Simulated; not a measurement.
The elements of this relaxed crystal are hidden behind letters.

```
lattice vectors (Å)
   6.3004    0.0000    0.0000
   0.0000    6.3004    0.0000
   0.0000    0.0000    3.9981
fractional positions
X 0.3034 0.1270 0.5000
X 0.8730 0.3034 0.5000
X 0.6966 0.8730 0.5000
X 0.1270 0.6966 0.5000
Z 0.0000 0.0000 0.0000
Z 0.5000 0.5000 0.5000
Z 0.1825 0.3956 0.0000
Z 0.6044 0.1825 0.0000
Z 0.8175 0.6044 0.0000
Z 0.3956 0.8175 0.0000
```

These are results of an electronic-structure code, DFT PBE, scalar-relativistic, plane waves, PAW, not measurements. The final run on the 10-atom cell used 420 eV, a Γ-centred 6×6×10 mesh, 0.10 eV smearing and no spin polarisation.

```
Space group                                : P4/m (No. 83)
Conventional cell                          : a = 6.300 Å, c = 3.998 Å
Volume per atom                            : 15.87 Å³
Density                                    : 6.38 g/cm³
Energy over the elements                   : −0.46 eV/atom
Gap on the 6×6×10 mesh of the 10-atom cell : 0 eV (a metal)
```

Energies are uncorrected and count from the elements' standard states at the same level.

Q: X is a d-block element of period 4 and Z is a p-block element of period 4. Which elements are they?

A: X = Ti, Z = Ga, so the formula is Ti2Ga3. Density times volume gives a mean mass of 6.38 × 15.87/1.6605 = 61.0 u per atom, and this set has 61.0 u. Among the elements that the hints allow, noble gases aside, only these give it. Ti is surrounded by 9 Ga at 2.66–2.88 Å and 3 Ti at 2.93–2.95 Å; around Ga on a site of symmetry 4/m lie 4 Ga at 2.74 Å and 8 Ti at 2.88 Å; Ga on a second site of symmetry 4/m is surrounded by 4 Ti at 2.66 Å and 8 Ga at 2.90 Å; 1 more site not described.

A later test with randomly moved atoms came back to the same energy, though modes that don't fit the test's cell weren't probed.

Wall time of the runs with 10 atoms in the input, where recorded: PBE single point (2 runs), 7.4 to 31 s each; PBE cell relaxation, 2.5 min. They ran on one thread of Intel Xeon 6975P-C (Granite Rapids). Launch command: `dft run input.yaml --threads 1 --pin off --max-ram 2560MiB --backend cpu --events-out ev --progress --plain --runs-dir out`. This isn't a like-for-like benchmark. The hosts were shared, so the times are rough. The program was a development build.
